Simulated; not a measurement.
Trial structures of CsLuS2

CsLuS2 was placed in 3 structures, taken from a database of computed structures, borrowed from other compounds or built from prototypes, and relaxed with PBEsol and then r2SCAN+rVV10 in a plane-wave code, symmetry kept. Energies are static, from a final single point; gaps are the least over its mesh and special points. Computed values for non-magnetic cells; some structures come from databases, others from prototypes and may be hypothetical.

```json
{"start": "CaCeN2 type (No. 123)", "ends in": "P4/mmm", "volume (Å³/atom)": "28.40", "energy, r2SCAN+rVV10 (meV/atom)": "982", "gap, r2SCAN+rVV10 (eV)": "metal", "shaken (PBEsol)": "falls 878 meV"}
{"start": "database cell P6_3/mmc (8 atoms)", "ends in": "P6_3/mmc", "volume (Å³/atom)": "27.23", "energy, r2SCAN+rVV10 (meV/atom)": "0", "gap, r2SCAN+rVV10 (eV)": "2.42", "shaken (PBEsol)": "returns (8 atoms)"}
{"start": "InAgSe2 type (No. 160)", "ends in": "R3m", "volume (Å³/atom)": "36.10", "energy, r2SCAN+rVV10 (meV/atom)": "489", "gap, r2SCAN+rVV10 (eV)": "2.25", "shaken (PBEsol)": "not tested"}
```
Energies count from the lowest cell; the last column tells what a randomly displaced small cell does when relaxed without symmetry, which tests only the distortions that fit it.

Of the symmetric cells the lowest is the one started from database cell P6_3/mmc (8 atoms), which ends in P6_3/mmc (No. 194), 489 meV an atom below the next (InAgSe2 type (No. 160)). Other structures, not tried here, could lie lower.

The cells shaken are PBEsol's, whose volumes can differ from those tabled by ten per cent. The falls are PBEsol's, in meV an atom on the shaken cell's own mesh; a cell that falls isn't a minimum, and its place in the table may change once it distorts.

The cells in order of energy (the first three):
- database cell P6_3/mmc (8 atoms): P6_3/mmc, 27.23 Å³ an atom. Cs has 6 S at 3.43 Å; Lu has 6 S at 2.71 Å; S has 3 Lu at 2.71 Å and 3 Cs at 3.43 Å.
- InAgSe2 type (No. 160): R3m, 36.10 Å³ an atom. Cs is surrounded by 4 S at 3.21–3.61 Å; Lu is surrounded by 4 S at 2.36–2.66 Å; S is surrounded by 1 Lu at 2.36 Å and 3 Cs at 3.21 Å; S is surrounded by 3 Lu at 2.66 Å and 1 Cs at 3.61 Å.
- CaCeN2 type (No. 123): P4/mmm, 28.40 Å³ an atom. Cs has 6 S at 2.98–3.08 Å; Lu has 6 S at 2.98–3.08 Å; S has 2 Cs at 2.98 Å and 4 Lu at 3.08 Å; S has 2 Lu at 2.98 Å and 4 Cs at 3.08 Å.

The lowest symmetric cell:
```xyz
8
Lattice="3.9700 0.0000 0.0000 -1.9850 3.4382 0.0000 0.0000 0.0000 15.9599" Properties=species:S:1:pos:R:3 pbc="T T T"
Cs    0.0000    2.2921    3.9900
Cs    1.9850    1.1461   11.9699
Lu    0.0000    0.0000    7.9800
Lu    0.0000    0.0000    0.0000
S     0.0000    2.2921   14.5204
S     1.9850    1.1461    1.4395
S     1.9850    1.1461    6.5405
S     0.0000    2.2921    9.4194
```

The runs are scalar-relativistic, without spin-orbit coupling.

Wall-clock times with 4 to 8 atoms in the input: r2SCAN+rVV10 single point (3 runs), 16 to 92 s each; r2SCAN+rVV10 relaxation (3 runs), 32 s to 2.7 min each; PBEsol relaxation (5 runs), 10 s to 8.7 min each. They ran on 2 to 4 threads of various Arm Neoverse processors. Launch command of the longest: `dft run input.yaml --threads 2 --pin off --max-ram 2211MiB --backend cpu --events-out ev --progress --plain --runs-dir out`. The times give a sense of scale, and aren't a controlled comparison. The hosts were shared, and the program was a development build.
